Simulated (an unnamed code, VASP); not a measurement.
Given: the input of a run of the unnamed code on CdSe.

File input.yaml:

```yaml
crystal:
  lattice:
    - [0.0, 2.873958, 2.873958]
    - [2.873958, 0.0, 2.873958]
    - [2.873958, 2.873958, 0.0]
  atoms:
    - { symbol: Cd, position: [0.0, 0.0, 0.0] }
    - { symbol: Se, position: [0.5, 0.5, 0.5] }
hamiltonian:
  xc: revpbe
  pseudopotentials: { kind: paw }
  dispersion: d3bj
kpoints:
  mp_grid: { grid: [8, 8, 8] }
scf:
  occupations: { method: fermi_dirac, width: 0.05 }
output:
  forces: true
  stress: true
  eigenvalues: true
relax:
  f_tol: 0.01
  max_steps: 40
  cell: { stress_tol: 0.05 }
```

Potentials or basis: unnamed-code PAW.

Command:

```bash
$ dft run input.yaml --threads 2 --pin off --max-ram 5632MiB --backend cpu --events-out ev --progress --plain --runs-dir out
```

Translate it to VASP 6.6.1. Potentials there: VASP PAW PBE potentials, release 64 (Cd, Se).

As run (the cutoff follows the program's own potentials):

INCAR

```
SYSTEM = CdSe
PREC = Accurate
ENCUT = 600
EDIFF = 1E-6
ISMEAR = -1
SIGMA = 0.05
LREAL = .FALSE.
LASPH = .TRUE.
NELM = 80
ALGO = Normal
ISIF = 3
LWAVE = .FALSE.
LCHARG = .FALSE.
GGA = RE
IVDW = 12
IBRION = 2
NSW = 60
EDIFFG = -0.01
```

The input KPOINTS:

```
regular mesh
0
G
  8 8 8
  0 0 0
```

POSCAR

```
CdSe
1.0
    0.0000000000      2.8739580000      2.8739580000
    2.8739580000      0.0000000000      2.8739580000
    2.8739580000      2.8739580000      0.0000000000
Cd Se
1 1
Direct
    0.0000000000      0.0000000000      0.0000000000
    0.5000000000      0.5000000000      0.5000000000
```

Potentials or basis: VASP PAW PBE potentials, release 64 (Cd, Se).

Command:

```console
$ cat potpaw_PBE.64/Cd/POTCAR potpaw_PBE.64/Se/POTCAR > POTCAR
$ mpirun -np 1 vasp_std > vasp.out
```

Both were run:

|  | VASP | unnamed code | unnamed code less VASP |
| --- | --- | --- | --- |
| gap on the k mesh at the Fermi level, each at its own relaxed structure (eV) | none | none | - |
| relaxed volume (Å³/atom) | 22.36 | 22.25 | -0.107 |
| relaxed cell length with the largest relative difference (Å) | 3.984 | 3.978 | -0.0064 |
| energy change over the relaxation (meV/atom) | -17 | -19 | -2.7 |

A gap of «none» marks a metal or a gap that the smearing closes. The two sets of potentials don't hold the same shells in valence.

Caveats: pairwise dispersion overbinds metals, which lowers pressure and volume; the PAW data sets were made with another functional, which shifts forces and pressure a little (VASP); the plane-wave basis is chosen anew once the cell has moved, so the energies of steps on either side of that aren't comparable (unnamed code); the PAW data sets come from PBE, with cores solved anew for the run's functional, which leaves a small shift of forces and pressure (unnamed code).

Run times:

|  | unnamed code | VASP |
| --- | --- | --- |
| wall time | 4 s | not given |
| run on | 2 threads | 1 core |
| processor | Arm Neoverse V2 | AMD EPYC 7R13 |
| launch command | `dft run input.yaml --threads 2 --pin off --max-ram 5632MiB --backend cpu --events-out ev --progress --plain --runs-dir out` | `mpirun -np 1 vasp_std > vasp.out` |

Each run was timed once on a host shared with other jobs, which can slow it. The unnamed code's time covers its whole relaxation, of 5 steps. The unnamed code was a development build.
